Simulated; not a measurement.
SrFeO3:

```
CELL_PARAMETERS angstrom
3.82881 0.00000 0.00000
0.00000 3.82881 0.00000
0.00000 0.00000 3.82881
ATOMIC_POSITIONS crystal
Sr 0.00000 0.00000 0.00000
Fe 0.50000 0.50000 0.50000
O 0.50000 0.50000 0.00000
O 0.50000 0.00000 0.50000
O 0.00000 0.50000 0.50000
```

The cell is a database's computed one.

Base run:

* Program: an electronic-structure code
* Functional: PBE
* Potentials or basis: built-in PAW
* Cutoff: 420 eV (not typed: the program's choice for these potentials)
* k mesh: 7 × 7 × 7
* Occupations: gaussian, width 0.011 eV
* Spin: collinear spin, ferromagnetic start
* Starting moments: [0.0, 3.0, 0.0, 0.0, 0.0] μB

Its results: band gap on the k mesh none (metal or under the smearing width); pressure 0.5 GPa; net moment 3.22 μB per cell; site moments Sr +0.01; Fe +2.51; O +0.14 μB.

Task: The run is repeated on the same cell with these changes: occupations from gaussian, width 0.011 eV to fermi-dirac, width 0.05 eV. What comes out?

Result: Band gap on the k mesh none (metal or under the smearing width); pressure 1.1 GPa; net moment 3.33 μB per cell; site moments Sr +0.01; Fe +2.58; O +0.15 μB.

Caveats: a cell with one magnetic atom can't hold antiferromagnetic order, which such compounds often take; semilocal functionals often make such compounds metallic where correlation or magnetic order opens a gap, which also shifts bond lengths.

Wall times with 5 atoms in the input: PBE single point, 4.9 s; PBE band structure, 11 s. They ran on one thread of Intel Xeon at 2.3 GHz. Launch command: `dft run input.yaml --threads 1 --pin off --max-ram 3584MiB --backend cpu --events-out ev --progress --plain --runs-dir out`. Each time covers all that its run computed. The hosts were shared, so the times are rough. The program was a development build.
